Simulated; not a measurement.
Crystal: HgSe.

```
CELL_PARAMETERS angstrom
0.00000 2.90461 2.90461
2.90461 0.00000 2.90461
2.90461 2.90461 0.00000
ATOMIC_POSITIONS crystal
Hg 0.00000 0.00000 0.00000
Se 0.50000 0.50000 0.50000
```

Measurements of this composition are mostly on another form, of space group No. 216.

| Property | Result |
| --- | --- |
| Program | unnamed code |
| Task | single point |
| Functional | PBE |
| Potentials or basis | built-in PAW |
| Cutoff | 420 eV (not typed: the program's choice for these potentials) |
| k mesh | 8 × 8 × 8 |
| Occupations | fermi-dirac, width 0.05 eV |
| Spin | no spin polarisation |

On this cell: pressure -0.4 GPa; largest force zero by symmetry; band gap on the k mesh none (metal or under the smearing width).

The same run follows on a disturbed copy (atoms moved at random, drawn with an rms of 0.05 Å):

```
Hg Se
1.0
     0.00000    2.90461    2.90461
     2.90461    0.00000    2.90461
     2.90461    2.90461    0.00000
Hg Se
1 1
Direct
  0.98724 0.00593 0.01160
  0.49772 0.49541 0.51240
```

Task: What does the disturbed cell give?

Result: The energy (extrapolated to zero smearing) moves by +0.7 meV/atom; pressure -0.4 GPa; largest force 0.061 eV/Å; band gap on the k mesh none (metal or under the smearing width).

Forces in eV/Å, atoms in the order of the input:
```
Hg  -0.040  0.046  0.000
Se   0.040 -0.046  0.000
```

Run times: of two timed runs behind this (PBE single point; inputs of 2 atoms), the shorter took 0.99 s of wall time and the longer 12 s, on 2 threads of Intel Xeon Platinum 8488C (Sapphire Rapids). Launch command: `dft run input.yaml --threads 2 --pin off --max-ram 5120MiB --backend cpu --events-out ev --progress --plain --runs-dir out`. The hosts were shared, and the program was a development build.
